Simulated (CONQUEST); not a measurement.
## LaI2 under changes of volume

One of the cells (35.815 Å³/atom); the others are scaled copies at fixed shape and fractional positions:

```
CELL_PARAMETERS angstrom
3.92200 0.00000 0.00000
0.00000 3.92200 0.00000
0.00000 0.00000 13.97000
ATOMIC_POSITIONS crystal
La 0.00000 0.00000 0.00000
La 0.50000 0.50000 0.50000
I 0.00000 0.00000 0.63500
I 0.50000 0.50000 0.13500
I 0.00000 0.00000 0.36500
I 0.50000 0.50000 0.86500
```

| Property | Result |
| --- | --- |
| Program | CONQUEST 1.3 |
| Functional | PBE |
| Potentials or basis | PseudoDojo NC PBE, DZP, grid of 40 × 40 × 144 points |
| k mesh | 7 × 7 × 2 |
| Occupations | fermi-dirac, width 0.05 eV |
| Spin | no spin polarisation |

| volume (Å³/atom) | energy over the lowest point (meV/atom) | pressure (GPa) | largest force (eV/Å) |
| --- | --- | --- | --- |
| 33.666 | 83.52 | 6.6 | 0.801 |
| 34.382 | ? | ? | ? |
| 35.098 | 36.75 | 4.1 | 0.510 |
| 35.815 | 21.15 | 2.9 | 0.371 |
| 36.531 | 10.56 | 1.9 | 0.263 |
| 37.247 | 3.67 | 1.2 | 0.167 |
| 37.963 | 0.00 | 0.4 | 0.064 |

Question: What does the run at 34.382 Å³/atom give?

Answer: Energy over the lowest point 57.33 meV/atom; pressure 5.2 GPa; largest force 0.650 eV/Å.

Worked out: A Birch-Murnaghan fit of order 3 (a polynomial in V^(-2/3)) to the other rows has its minimum at 38.50 Å³/atom, just outside them, with B0 = V·E''(V) = 31 GPa and B' = 7.1 at fixed shape and positions, which overstates the stiffness. It gives 57.10 meV/atom at 34.382 Å³/atom, against the run's 57.33, and -dE/dV = 5.2 GPa, against 5.2.

Energies are extrapolated to zero smearing.

Caveats: the basis of atomic orbitals isn't converged, which shifts pressures, moduli and gaps.

Timing: 7 timed runs behind this (PBE equation of state) needed 2.6 to 3.1 min of wall time each (median 2.9 min), on one thread of Intel Xeon Platinum 8259CL (Skylake/Cascade Lake). Launch command: `Conquest`. The hosts were shared, so the times are rough.
